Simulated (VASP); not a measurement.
Crystal: HfAu.

```
Hf Au
1.0
     3.48386    0.00000    0.00000
     0.00000    3.48386    0.00000
     0.00000    0.00000    6.32052
Hf Au
2 2
Direct
  0.00000 0.50000 0.85158
  0.50000 0.00000 0.14842
  0.00000 0.50000 0.37143
  0.50000 0.00000 0.62857
```

The cell comes from a database or a generator and needn't be the stable form of this composition.

```yaml
Program: VASP 6.6.1
Task: relaxation of cell and atoms
Functional: PBE
Potentials_or_basis: VASP PAW PBE potentials, release 64 (Hf_pv, Au)
Cutoff: 600 eV
k_mesh: 6 × 6 × 4
Occupations: gaussian, width 0.1 eV
Spin: no spin polarisation
```

At the start: pressure 2.9 GPa; volume 19.18 Å³/atom.

Question: Where does the relaxation end?

Answer: Over 3 steps the energy falls by 3.4 meV/atom and the volume is 19.56 Å³/atom (+2.0 %); space group P4/nmm (No. 129, to 0.05 Å).

Step by step:
```tsv
step	energy change (eV)	largest force (eV/Å)	pressure (GPa)	volume (Å³)
1	0.0000	0.0334	2.95	76.71
2	0.0203	0.1008	-4.21	80.70
3	-0.0135	0.0248	-0.02	78.23
```

Final structure:
```
Hf Au
1.0
     3.50645    0.00000    0.00000
     0.00000    3.50645    0.00000
     0.00000    0.00000    6.36224
Hf Au
2 2
Cartesian
  0.0000 1.7532 5.4186
  1.7532 0.0000 0.9436
  0.0000 1.7532 2.3635
  1.7532 0.0000 3.9987
```

The PBE cell relaxation behind this (4 atoms in its input) took 1.7 min of wall time on one MPI rank of Intel Xeon 6975P-C (Granite Rapids). Launch command: `mpirun -np 1 vasp_std > vasp.out`. The host was shared with other jobs, which can slow a run.
